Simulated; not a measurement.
# CaZrS3: structure and electronic properties, part 4 of 4

The task, for CaZrS3: relax cell and atoms, compute bands, density of states and charges and locate the band edges and the effective masses.

DFT PBE, scalar-relativistic, plane waves, PAW.

**6. Levels beside the edges**

The input, input.yaml:

```yaml
crystal:
  lattice:
    - [7.0660191198, 0.0, 0.0]
    - [0.0, 9.6447571875, 0.0]
    - [0.0, 0.0, 6.576661715]
  atoms:
    - { symbol: Ca, position: [0.0924093817, 0.25, 0.0330240951] }
    - { symbol: Ca, position: [0.4075906183, 0.75, 0.5330240951] }
    - { symbol: Ca, position: [0.5924093817, 0.25, 0.4669759049] }
    - { symbol: Ca, position: [0.9075906183, 0.75, 0.9669759049] }
    - { symbol: Zr, position: [0.0, 0.0, 0.5] }
    - { symbol: Zr, position: [0.5, 0.0, 0.0] }
    - { symbol: Zr, position: [0.5, 0.5, 0.0] }
    - { symbol: Zr, position: [0.0, 0.5, 0.5] }
    - { symbol: S, position: [0.1907630547, 0.5636807114, 0.8162454927] }
    - { symbol: S, position: [0.3092369453, 0.4363192886, 0.3162454927] }
    - { symbol: S, position: [0.6907630547, 0.9363192886, 0.6837545073] }
    - { symbol: S, position: [0.8092369453, 0.0636807114, 0.1837545073] }
    - { symbol: S, position: [0.8092369453, 0.4363192886, 0.1837545073] }
    - { symbol: S, position: [0.6907630547, 0.5636807114, 0.6837545073] }
    - { symbol: S, position: [0.3092369453, 0.0636807114, 0.3162454927] }
    - { symbol: S, position: [0.1907630547, 0.9363192886, 0.8162454927] }
    - { symbol: S, position: [0.9661429273, 0.25, 0.6243587848] }
    - { symbol: S, position: [0.5338570727, 0.75, 0.1243587848] }
    - { symbol: S, position: [0.4661429273, 0.25, 0.8756412152] }
    - { symbol: S, position: [0.0338570727, 0.75, 0.3756412152] }
basis:
  ecutwfc: 420
kpoints:
  mp_grid: { grid: [4, 4, 4] }
hamiltonian:
  xc: pbe
scf:
  occupations: { method: gaussian, width: 0.02 }
output:
  forces: false
  stress: false
  eigenvalues: true
  eigenstates:
    kpoints:
      - [0.0, 0.0, 0.0]
      - [0.022491837, 0.0, 0.0]
      - [-0.022491837, 0.0, 0.0]
      - [0.0, 0.030700216, 0.0]
      - [0.0, -0.030700216, 0.0]
      - [0.0, 0.0, 0.020934164]
      - [0.0, 0.0, -0.020934164]
      - [0.015904131, 0.021708331, 0.0]
      - [-0.015904131, -0.021708331, 0.0]
      - [0.015904131, 0.0, 0.01480269]
      - [-0.015904131, 0.0, -0.01480269]
      - [0.0, 0.021708331, 0.01480269]
      - [0.0, -0.021708331, -0.01480269]
      - [0.012985668, 0.017724778, 0.012086345]
      - [-0.012985668, -0.017724778, -0.012086345]
      - [0.0, 0.0, 0.0]
      - [0.022491837, 0.0, 0.0]
      - [-0.022491837, 0.0, 0.0]
      - [0.0, 0.030700216, 0.0]
      - [0.0, -0.030700216, 0.0]
      - [0.0, 0.0, 0.020934164]
      - [0.0, 0.0, -0.020934164]
      - [0.015904131, 0.021708331, 0.0]
      - [-0.015904131, -0.021708331, 0.0]
      - [0.015904131, 0.0, 0.01480269]
      - [-0.015904131, 0.0, -0.01480269]
      - [0.0, 0.021708331, 0.01480269]
      - [0.0, -0.021708331, -0.01480269]
      - [0.012985668, 0.017724778, 0.012086345]
      - [-0.012985668, -0.017724778, -0.012086345]
    e_range: [-2.735058, 2.735058]
checkpoint:
  read: start.run
  write: ck
  compress: false
  write_wavefunctions: false
  write_every: 100000
```

Launch:

```bash
$ dft run input.yaml --threads 8 --pin off --max-ram 22528MiB --backend cpu --events-out ev --progress --plain --runs-dir out
```

The program printed:

```text
Warning: checkpoint.read: basis.xc_grid differs: saved 2, current 1 (points along each axis for each point of the dense box; where the key is left out runs that use forces, runs that use the stress, dielectric runs by a finite field, finite-displacement phonons, runs of phonons.displacement_patterns under a GGA or a meta-GGA, phonons by method: dfpt, dielectric runs by the response, runs on support functions, runs on PAW files under a meta-GGA or a hybrid on one, runs at kind: all_electron or under a hybrid on a GGA, runs under a text's formulas of a gradient, and runs on PAW files that evaluate rPW86 or Becke's exchange or LYP's correlation can take a finer level, which can go by the root key accuracy; a number is taken as typed: the saved number, typed, holds this deck to the state's level, where the deck is accepted there); the SCF iterates at this deck's level from the saved density; a trajectory continued from that state goes on on another energy surface; basis.xc_grid: 2, typed and accepted, keeps it on the saved one
Warning: RAYON_NUM_THREADS=8 ignored (pool sized by the plan → 8); use --threads N
Engine: dft, aarch64-unknown-linux-gnu
Pseudopotentials: kind: paw
Pseudopotential: Ca, paw, valence charge 10, recommended cutoff 420 eV (normal), Ca.paw
Pseudopotential: Zr, paw, valence charge 12, recommended cutoff 420 eV (normal), Zr.paw
Pseudopotential: S, paw, valence charge 6, recommended cutoff 420 eV (normal), S.paw
Functional definition: PBE
  parameter kappa = 0.804
  parameter beta = 0.06672455060314922
  exchange = pbe_x(kappa = kappa, mu = beta*pi^2/3)
  correlation = pbe_c(beta = beta)
Crystal: 20 atoms, lattice volume = 448.200 Å³
Basis set: ecut = 420 eV, 8711 PW (Γ)
Bands: 100, of which v1, the nominal top of the filled ones, is band 80 counted from 1 (79 counted from 0)
Symmetry: 8 space group operations
Space group: Pnma (ITA 62), of the structure as read, at distance tolerance 7.7e-5 Å
k-points: 27 of 64
Non-local potential: Ca, projectors of the file, l = 0: 3, l = 1: 2, l = 2: 2
Non-local potential: Zr, projectors of the file, l = 0: 3, l = 1: 2, l = 2: 2, l = 3: 2
Non-local potential: S, projectors of the file, l = 0: 2, l = 1: 2, l = 2: 2
PAW form: soft (Blöchl's): semilocal exchange-correlation on the pseudo side does not see the compensation charge
PAW one-centre angular grid: Ca, 110 points (default); XC on 64 Gauss nodes
PAW one-centre angular grid: Zr, 590 points (default); XC on 64 Gauss nodes
PAW one-centre angular grid: S, 110 points (default); XC on 64 Gauss nodes
Initial density: read from a saved state, or passed on in memory by an earlier SCF of this step, an earlier step, the calling program or the single point that the run made first
Initial wavefunctions: pseudopotential atomic-orbital guess
Functional: x = pbe(κ = 0.804, μ = 0.2195149727645171), c = pbe(β = 0.06672455060314922)
iter 1 solved again at ethr=3.56e-8 eV; its pass at ethr=3.10e-3 eV (dr2=5.70e-5 eV) is discarded
SCF iter   1: F=—  HF=-34862.959569 eV  |F-HF|=—  |Δ(HF+E_count)|=         —  Δρ=2.32e-6  dr2=2.74e-8  ethr=3.56e-8  ⟨swp⟩=4.7  Hψ=20947  notcnv=0
preconditioner: auto → Resta (q_TF=auto, 2.298 Å⁻¹)  ε∞=6.1  [insulator: Δε(μ)=1.235 eV  Ē_g=7.628 eV  σ=0.020 eV  W_gap=1.00  n_scr=94 (ndim 8)  ℏωp=17.2 eV  f_vac=0.000  D(μ)=0.00/eV (n_scr^D=0)  ε∞_Penn≈6.1]
SCF iter   2: F=-34862.959570 eV  HF=-34862.959570 eV  |F-HF|=7.20e-9  |Δ(HF+E_count)|=   1.04e-6  Δρ=1.42e-6  dr2=1.15e-8  ethr=1.72e-11  ⟨swp⟩=7.9  Hψ=10006  notcnv=0
SCF 1 converged in 2 iterations: F = -34862.959570 eV  dr2 = 1.15e-8
NSCF: frozen V_eff on 30 k-points
SCF converged after 2 iterations
Free energy (F): -34862.959570 eV
Harris-Foulkes:  -34862.959570 eV  (|F-HF|=7.20e-9)
Internal energy: -34862.959570 eV  (E = F + TS)
E sigma→0 (E₀):  -34862.959570 eV
Fermi energy:    7.641319 eV
--- Per-component energies (eV) ---
  E_band       = -1158.829346
  E_kinetic    = 3729.456351
  E_local      = -7674.535752  (includes V_loc(G=0)·N_el)
  E_nonlocal   = 903.276177
  E_hartree    = 2513.578040
  E_xc         = -2370.784278
  E_vxc        = -2510.226856  (∫ρ·V_xc dr)
  E_paw        = -22449.487246  (= ΣΔE_a)
  E_vpaw       = -633.957598  (= ΣTr[D̂ρ^β])
  E_aug_tail   = 0.000088  (compensation charges beyond the density's cutoff)
  E_ewald      = -9514.462951
  E_smearing   = -0.000000  (= −TS)
  E_closure    = 0.000000  (closes the sum)
  Σ components = -34862.959570   (vs F -34862.959570, Δ=0.00e0)
--- Band table (eV; the first three rows and the last of 27) ---
  k-point 0: bands = ["-41.9771", "-41.9768", "-41.9765", "-41.9763", "-32.7649", "-32.7647", "-32.7640", "-32.7638", "-20.0322", "-20.0310", "-20.0155", "-20.0146", "-20.0080", "-20.0068", "-19.9998", "-19.9955", "-19.9878", "-19.9822", "-19.9795", "-19.9772", "-13.8101", "-13.8041", "-13.8029", "-13.8000", "-13.7983", "-13.7929", "-13.7876", "-13.7871", "-13.7808", "-13.7805", "-13.7580", "-13.7575", "-5.3125", "-4.7877", "-4.4439", "-4.3635", "-4.2849", "-4.2619", "-4.2143", "-4.1405", "-4.0681", "-3.9969", "-3.9842", "-3.9531", "2.8692", "2.9342", "3.0304", "3.2783", "3.4107", "3.5767", "3.6024", "3.7673", "3.7741", "3.8152", "3.9926", "4.2894", "4.4901", "4.6266", "4.6962", "4.7531", "4.8261", "5.0072", "5.0477", "5.1469", "5.2717", "5.4104", "5.4531", "5.5480", "5.6738", "5.8604", "5.9239", "6.0032", "6.0279", "6.1988", "6.2795", "6.4947", "6.6419", "6.8722", "6.9054", "7.0238", "8.2588", "8.3093", "8.3391", "8.5381", "8.9714", "9.1077", "9.4298", "9.4790", "9.8988", "9.9304", "10.2338", "10.3473", "11.3344", "11.3521", "11.3613", "11.4167", "11.5732", "11.6099", "11.8356", "11.8730"]
  k-point 1: bands = ["-41.9770", "-41.9767", "-41.9766", "-41.9763", "-32.7648", "-32.7647", "-32.7640", "-32.7639", "-20.0296", "-20.0285", "-20.0175", "-20.0166", "-20.0076", "-20.0067", "-19.9978", "-19.9939", "-19.9886", "-19.9823", "-19.9822", "-19.9791", "-13.8087", "-13.8025", "-13.8022", "-13.8008", "-13.7966", "-13.7934", "-13.7900", "-13.7893", "-13.7788", "-13.7784", "-13.7603", "-13.7599", "-5.1874", "-4.6813", "-4.5485", "-4.3380", "-4.2751", "-4.2682", "-4.1895", "-4.1706", "-4.0933", "-4.0875", "-4.0291", "-4.0042", "2.9665", "3.0878", "3.2658", "3.3572", "3.3790", "3.6032", "3.7262", "3.7274", "3.8973", "3.8999", "3.9657", "4.0901", "4.3123", "4.3328", "4.4996", "4.6832", "4.7708", "4.9279", "4.9481", "5.2379", "5.5141", "5.5665", "5.7014", "5.7092", "5.7615", "5.8170", "5.9875", "6.0161", "6.0792", "6.1504", "6.2273", "6.2797", "6.3218", "6.3580", "6.5892", "6.7492", "8.5970", "8.6012", "8.6889", "8.7924", "9.0537", "9.3674", "9.5013", "9.6948", "9.7930", "9.9560", "10.0022", "10.1121", "11.1727", "11.2054", "11.2603", "11.4986", "11.5378", "11.5479", "11.6250", "11.8366"]
  k-point 2: bands = ["-41.9768", "-41.9768", "-41.9765", "-41.9765", "-32.7646", "-32.7646", "-32.7640", "-32.7640", "-20.0234", "-20.0234", "-20.0224", "-20.0224", "-20.0069", "-20.0069", "-19.9925", "-19.9925", "-19.9886", "-19.9886", "-19.9816", "-19.9816", "-13.8056", "-13.8056", "-13.7980", "-13.7980", "-13.7948", "-13.7948", "-13.7939", "-13.7939", "-13.7754", "-13.7754", "-13.7634", "-13.7634", "-4.8699", "-4.8699", "-4.4069", "-4.4069", "-4.2891", "-4.2891", "-4.2388", "-4.2388", "-4.1040", "-4.1040", "-4.0569", "-4.0569", "3.1626", "3.1626", "3.3471", "3.3471", "3.5809", "3.5809", "3.7719", "3.7719", "3.8633", "3.8633", "4.1919", "4.1919", "4.3866", "4.3866", "4.4855", "4.4855", "4.4948", "4.4948", "5.2172", "5.2172", "5.4126", "5.4126", "5.5089", "5.5089", "5.8808", "5.8808", "5.9774", "5.9774", "6.1463", "6.1463", "6.2122", "6.2122", "6.3766", "6.3766", "6.4099", "6.4099", "9.0234", "9.0234", "9.1626", "9.1626", "9.2401", "9.2401", "9.4572", "9.4572", "9.4730", "9.4730", "10.1211", "10.1211", "11.1624", "11.1624", "11.4258", "11.4258", "11.6423", "11.6423", "11.6702", "11.6702"]
  k-point 26: bands = ["-41.9767", "-41.9767", "-41.9767", "-41.9767", "-32.7643", "-32.7643", "-32.7643", "-32.7643", "-20.0260", "-20.0260", "-20.0260", "-20.0260", "-19.9971", "-19.9971", "-19.9971", "-19.9971", "-19.9846", "-19.9846", "-19.9846", "-19.9846", "-13.8016", "-13.8016", "-13.8016", "-13.8016", "-13.7989", "-13.7989", "-13.7989", "-13.7989", "-13.7651", "-13.7651", "-13.7651", "-13.7651", "-4.6266", "-4.6266", "-4.6266", "-4.6266", "-4.2632", "-4.2632", "-4.2632", "-4.2632", "-4.1039", "-4.1039", "-4.1039", "-4.1039", "3.1970", "3.1970", "3.1970", "3.1970", "3.6846", "3.6846", "3.6846", "3.6846", "4.0503", "4.0503", "4.0503", "4.0503", "4.6763", "4.6763", "4.6763", "4.6763", "5.0614", "5.0614", "5.0614", "5.0614", "5.1691", "5.1691", "5.1691", "5.1691", "5.8120", "5.8120", "5.8120", "5.8120", "6.0580", "6.0580", "6.0580", "6.0580", "6.4087", "6.4087", "6.4087", "6.4087", "8.8801", "8.8801", "8.8801", "8.8801", "9.3051", "9.3051", "9.3051", "9.3051", "10.0402", "10.0402", "10.0402", "10.0402", "11.3367", "11.3367", "11.3367", "11.3367", "11.7087", "11.7087", "11.7087", "11.7087"]
```

It took 22 s on 8 threads of Arm Neoverse V2, shared host; peak memory 2.6 GiB.

The search puts the valence top at k = (0.000, 0.000, 0.000) and the conduction bottom at (0.000, 0.000, 0.000), 1.24 eV apart.

Curvature masses (electron masses; step 0.02 1/Å; n/a where the band is flat or the point is no extremum):

```tsv
carrier	band	x	y	z	[110]	[101]	[011]	[111]
hole	80	0.89	0.19	0.59	0.32	0.71	0.29	0.38
electron	81	0.30	0.79	0.50	0.43	0.38	0.61	0.45
```

**7. Results**

What follows sums up all 4 parts. Changes of volume or cell count from the first structure of part 1.

```
                                                               quantity                                                                      value
                                                           relaxed cell  a = 7.066 Å, b = 9.645 Å, c = 6.577 Å, α = 90.00°, β = 90.00°, γ = 90.00°
                                                   space group (0.01 Å)                                                              Pnma (No. 62)
                                                                 volume                                                              22.41 Å³/atom
formation energy (elements from runs with the same settings, not shown)                                                              -1.77 eV/atom
                                                                    gap                                                1.24 eV, direct on the path
                                                      gap over the zone                                                            1.24 eV, direct
                          valence top, conduction bottom (fractional k)                               (0.000, 0.000, 0.000), (0.000, 0.000, 0.000)
                                                            hole masses                               0.19 to 0.89 m0 along the directions sampled
                                                        electron masses                               0.30 to 0.79 m0 along the directions sampled
```

**Reading.** Relaxation lowered the volume by 0.6 %. The gap is 1.24 eV, with the valence top at Γ and the conduction bottom at Γ on the path. Of the projected weight, the top eV of the valence band is S 3p (93 %), and the lowest eV of the conduction band Zr 4d (82 %). Electron masses come out at 0.30 to 0.79 and hole masses at 0.19 to 0.89 m0. These cover the sampled directions only.
